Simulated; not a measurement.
Start of a relaxation, O put at a hollow Al-Ru-Al site (AlRu, Pm-3m (No. 221), (1 1 0) face):

```
CELL_PARAMETERS angstrom
2.97641 0.00000 0.00000
0.00000 4.20928 0.00000
0.00000 0.00000 25.31391
ATOMIC_POSITIONS crystal
Al 0.00000 0.50000 0.33578
Ru 0.50000 0.00000 0.33578
Al 0.00000 0.00000 0.41893
Ru 0.50000 0.50000 0.41893
Al 0.00000 0.50000 0.50124
Ru 0.50000 0.00000 0.50107
Al 0.00000 0.00000 0.58424
Ru 0.50000 0.50000 0.58351
O 0.50000 0.16667 0.64665
```

Computed with an electronic-structure code, DFT PBEsol, scalar-relativistic, plane waves, PAW. Settings: cutoff 420 eV, Γ-centred mesh 10×7×1 on the computed 9-atom cell, Gaussian smearing of 0.10 eV; no spin polarisation. A dipole correction removes the field between periodic images along c.

Atoms 1, 2, 3, 4 (counted from 1) are held. The cell is fixed. Force threshold 0.03 eV/Å.

(1) Where does it end?

The end is the local minimum or symmetric point that this start leads to. The slab is only 6.3 Å thick, so the energy isn't converged with thickness.

Spin polarisation was left out, and a magnetic state may lie lower.

Results:

(1) The energy falls by 1.598 eV in 8 steps, to:

```yaml
crystal:
  lattice:
    - [2.97641, 0.00000, 0.00000]
    - [0.00000, 4.20928, 0.00000]
    - [0.00000, 0.00000, 25.31391]
  atoms:
    - { symbol: Al, position: [0.00000, 0.50000, 0.33578] }
    - { symbol: Ru, position: [0.50000, 0.00000, 0.33578] }
    - { symbol: Al, position: [0.00000, 0.00000, 0.41893] }
    - { symbol: Ru, position: [0.50000, 0.50000, 0.41893] }
    - { symbol: Al, position: [0.00000, 0.52129, 0.49828] }
    - { symbol: Ru, position: [0.50000, 0.00960, 0.50526] }
    - { symbol: Al, position: [0.00000, 0.93240, 0.59743] }
    - { symbol: Ru, position: [0.50000, 0.43962, 0.57682] }
    - { symbol: O, position: [0.50000, 0.07065, 0.63220] }
```

Cost: 1 run of about 6.7 core-minutes, on Intel Xeon Platinum 8259CL (Skylake/Cascade Lake) (shared hosts).